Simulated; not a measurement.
A sound run on HfCo (Pm-3m), free moments (DFT, PBE, all-electron LAPW, scalar-relativistic):

```yaml
crystal:
  lattice:
    - [3.164, 0.0, 0.0]
    - [0.0, 3.164, 0.0]
    - [0.0, 0.0, 3.164]
  atoms:
    - { symbol: Hf, position: [0.5, 0.5, 0.5] }
    - { symbol: Co, position: [0.0, 0.0, 0.0], spin: 2.0 }
magnetization:
  spin_polarized: true
kpoints:
  mp_grid: { grid: [9, 9, 9] }
scf:
  occupations: { method: fermi_dirac, width: 0.05 }
hamiltonian:
  xc: pbe
  pseudopotentials: { kind: all_electron, lapw: { basis_error: 0.0005 } }
output:
  forces: true
  stress: true
  eigenvalues: false
  populations: true
```

It converged in 13 iterations. Site moments (μB): Hf1 -0.08, Co2 1.07. Cell moment 0.92 μB. Pressure 0.83 GPa.

The input is then changed, output keys apart:

```diff
-  occupations: { method: fermi_dirac, width: 0.05 }
+  occupations: { method: cold, width: 0.05 }
+basis:
+  xc_grid: 2
```

What happens?

Self-consistency was reached. Free energy -448168.5876 eV against -448168.5947 eV (not comparable, since the functional, the files or the filling changed), cell moment 0.92 μB, pressure 0.77 GPa.
```
settings of this run that can trade accuracy for cost: output.eigenvalues: false. Do not mix this run's numbers with those of runs without the same settings; the input reference describes each key
Hf: projections on atomic orbitals take those of the free atom 1s2 2s2 2p6 3s2 3p6 3d10 4s2 4p6 4d10 4f14 5s2 5p6 5d2 6s2, of charge +0.00 (hamiltonian.pseudopotentials.projection_atoms)
Co: projections on atomic orbitals take those of the free atom 1s2 2s2 2p6 3s2 3p6 3d7 4s2, of charge +0.00 (hamiltonian.pseudopotentials.projection_atoms)
LAPW: plane waves up to 8.768 Å⁻¹, error target 5.0e-4 eV per atom; small_component_spin mean_spin; Co in spheres of 1.313 Å, 17 of its electrons in bands, Dirac shells []; Hf in spheres of 1.427 Å, 42 of its electrons in bands, Dirac shells [] (how accurate: hamiltonian.pseudopotentials.lapw.basis_error, Limitations)
Engine: dft
Pseudopotentials: kind: all_electron
Pseudopotential: Hf, LAPW, valence charge 42, lapw/all_electron/scalar/gaussian/Hf, Koelling and Harmon's equation, gaussian nucleus
Pseudopotential: Co, LAPW, valence charge 17, lapw/all_electron/scalar/gaussian/Co, Koelling and Harmon's equation, gaussian nucleus
Functional definition: PBE
  parameter kappa = 0.804
  parameter beta = 0.06672455060314922
  exchange = pbe_x(kappa = kappa, mu = beta*pi^2/3)
  correlation = pbe_c(beta = beta)
Crystal: 2 atoms, lattice volume = 31.674 Å³
Basis set: ecut = 292.9158708573479 eV, 365 PW (Γ), exchange–correlation at level 2
Bands: 37, of which v1, the nominal top of the filled ones, is band 30 counted from 1 (29 counted from 0)
Symmetry: 48 space group operations
Space group: Pm-3m (ITA 221), of the structure as read, at distance tolerance 3.2e-5 Å
Magnetic group: BNS 221.92 (UNI 1594), of the structure as read, at distance tolerance 3.2e-5 Å
k-points: 35 of 729
Non-local potential: Hf, projectors of the file, none
Non-local potential: Co, projectors of the file, none
[...]
  E_electrostatic = -933090.292651  (all electrons and nuclei)
  E_smearing   = 0.000446  (= −TS)
  E_closure    = 0.000000  (closes the sum)
  E_atoms      = -448152.210293  (free atoms, spherical and without spin; not in F)
  Σ components = -448168.587633   (vs F -448168.587633, Δ=0.00e0)
  Basis errors (estimates in eV, not in F): energy 1.3e-4 per atom: plane waves 1.1e-4 (5.7e-5 summed), levels above the bands 0.0e0, relativity 2.5e-8, radial functions 2.2e-5, core shells 2.9e-8; eigenvalues (radial functions only) 1.2e-6; not estimated: angular momenta, meshes, grids; target (lapw.basis_error) 5.0e-4; muffin-tin radii Co 1.313 Å, Hf 1.427 Å
--- Forces (eV/Å), atoms counted from 1 ---
  atom   1  Hf     0.00000000     0.00000000    -0.00000000
  atom   2  Co    -0.00000000     0.00000000     0.00000000
  max |Σ_I F_I| component: 1.38e-30 eV/Å
--- Stress (GPa, compression-positive) ---
        0.774428       0.000000       0.000000
        0.000000       0.774428       0.000000
        0.000000       0.000000       0.774428
  P = ⅓ Tr σ = 0.7744 GPa (7.744 kbar)
--- Löwdin populations: 2 sites ---
  site symbol       q [e]    m [muB]
     0     Hf     72.0914    -0.1010
     1     Co     26.6465     1.0669
  spilling = 0.002647 (of n_electrons = 99.000000)
settings of this run that can trade accuracy for cost: output.eigenvalues: false. Do not mix this run's numbers with those of runs without the same settings; the input reference describes each key
```

Timing: of two timed runs behind this (inputs of 2 atoms), the shorter took 42 s of wall time and the longer 49 s, on one thread of Arm Neoverse V1. Launch command: `dft run input.yaml --threads 1 --pin off --max-ram 3072MiB --backend cpu --events-out ev --progress --plain --runs-dir out`. The hosts were shared, and the program was a development build.
